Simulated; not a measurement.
**TiOs: a sublattice moved along a line**

The calculation used DFT r2SCAN, scalar-relativistic, plane waves, PAW. Settings: plane waves to 500 eV, k-mesh 16×16×16 (Γ-centred), Gaussian smearing 0.15 eV. Spin–orbit coupling is left out, which can shift energies with elements as heavy as these. No spin polarisation. Energies are free energies at this smearing, counted from the undisturbed cell; pressure is positive in compression.

The undisturbed cell (as given, not relaxed at this level; it stands at 0.2 GPa, and it needn't be the usual structure):

```yaml
crystal:
  lattice:
    - [3.08000, 0.00000, 0.00000]
    - [0.00000, 3.08000, 0.00000]
    - [0.00000, 0.00000, 3.08000]
  atoms:
    - { symbol: Ti, position: [0.50000, 0.50000, 0.50000] }
    - { symbol: Os, position: [0.00000, 0.00000, 0.00000] }
```

Every Ti atom is moved by x along the Cartesian unit vector (-0.577, -0.577, -0.577); the cell and all other atoms stay fixed. The cell is metallic on the mesh throughout.

```csv
x (Å),ΔE (meV/cell)
-0.1000,37.9
-0.0500,9.4
0.0000,0.0
0.0125,0.6
0.0250,2.3
0.0375,5.3
0.0625,14.7
0.0750,21.2
0.0875,29.0
```

Predict the pressure (GPa) at each point.

```
  x (Å) pressure (GPa)
-0.1000             1.1
-0.0500             0.4
 0.0000             0.2
 0.0125             0.2
 0.0250             0.2
 0.0375             0.3
 0.0625             0.5
 0.0750             0.7
 0.0875             0.9
```

Run times: 9 of the runs behind this (r2SCAN single point; inputs of 2 atoms) took 13 to 63 s of wall time each (median 46 s), on one thread of Arm Neoverse V1. Launch command: `dft run input.yaml --threads 1 --pin off --max-ram 2560MiB --backend cpu --events-out ev --progress --plain --runs-dir out`. The hosts were shared with other jobs. The program was a development build.
